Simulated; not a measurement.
Geometry optimisation: input, command and trajectory.

```yaml
crystal:
  lattice:
    - [4.276142991, 0.0, 0.0]
    - [0.0, 4.276142991, 0.0]
    - [0.0, 0.0, 5.7962406015]
  atoms:
    - { symbol: Na, position: [0.0, 0.0, 0.0] }
    - { symbol: Sb, position: [0.5, 0.5, 0.5] }
    - { symbol: Se, position: [0.0, 0.0, 0.5] }
    - { symbol: Se, position: [0.5, 0.5, 0.0] }
basis:
  ecutwfc: 420
kpoints:
  mp_grid: { grid: [10, 10, 8] }
hamiltonian:
  xc: pbe
scf:
  occupations: { method: gaussian, width: 0.1 }
output:
  forces: true
  stress: true
  eigenvalues: true
relax:
  adjacent_minimum: "off"
  f_tol: 0.01
  max_steps: 30
  cell: { stress_tol: 0.1, fix: [volume] }
```

```bash
dft run input.yaml --threads 1 --pin off --max-ram 2560MiB --backend cpu --events-out ev --progress --plain --runs-dir out
```

All numbers below come from an electronic-structure code, DFT PBE, scalar-relativistic, plane waves, PAW.

The volume is held at 1.06 times that of the relaxed cell.

Of 3 frames 3 are shown, positions in Å and forces in eV/Å; the SCF threshold varies from step to step. Steps run on the plane waves of an earlier cell, with a Pulay correction in the pressure. The basis is chosen afresh for the last frame, the zero of the energies, and at times for earlier ones too; energy and pressure step there, also at an unchanged geometry.

```xyz
4
Lattice="4.2761 0.0000 0.0000 0.0000 4.2761 0.0000 0.0000 0.0000 5.7962" Properties=species:S:1:pos:R:3:forces:R:3 pbc="T T T" step=1 free_energy_over_end_meV_per_atom=0.07 pressure_GPa=-2.47
Na    0.0000    0.0000    0.0000    0.0000    0.0000    0.0000
Sb    2.1381    2.1381    2.8981    0.0000    0.0000    0.0000
Se    0.0000    0.0000    2.8981    0.0000    0.0000    0.0000
Se    2.1381    2.1381    0.0000    0.0000    0.0000    0.0000
4
Lattice="4.2807 0.0000 0.0000 0.0000 4.2807 0.0000 0.0000 0.0000 5.7838" Properties=species:S:1:pos:R:3:forces:R:3 pbc="T T T" step=2 free_energy_over_end_meV_per_atom=0.00 pressure_GPa=-2.45
Na    0.0000    0.0000    0.0000    0.0000    0.0000    0.0000
Sb    2.1404    2.1404    2.8919    0.0000    0.0000    0.0000
Se    0.0000    0.0000    2.8919    0.0000    0.0000    0.0000
Se    2.1404    2.1404    0.0000    0.0000    0.0000    0.0000
4
Lattice="4.2807 0.0000 0.0000 0.0000 4.2807 0.0000 0.0000 0.0000 5.7838" Properties=species:S:1:pos:R:3:forces:R:3 pbc="T T T" step=3 free_energy_over_end_meV_per_atom=0.00 pressure_GPa=-2.45
Na    0.0000    0.0000    0.0000    0.0000    0.0000    0.0000
Sb    2.1404    2.1404    2.8919    0.0000    0.0000    0.0000
Se    0.0000    0.0000    2.8919    0.0000    0.0000    0.0000
Se    2.1404    2.1404    0.0000    0.0000    0.0000    0.0000
```

It took 30 s on 1 thread of Intel(R) Xeon(R) 6975P-C (Granite Rapids), with other jobs on the host, peak memory 0.69 GiB.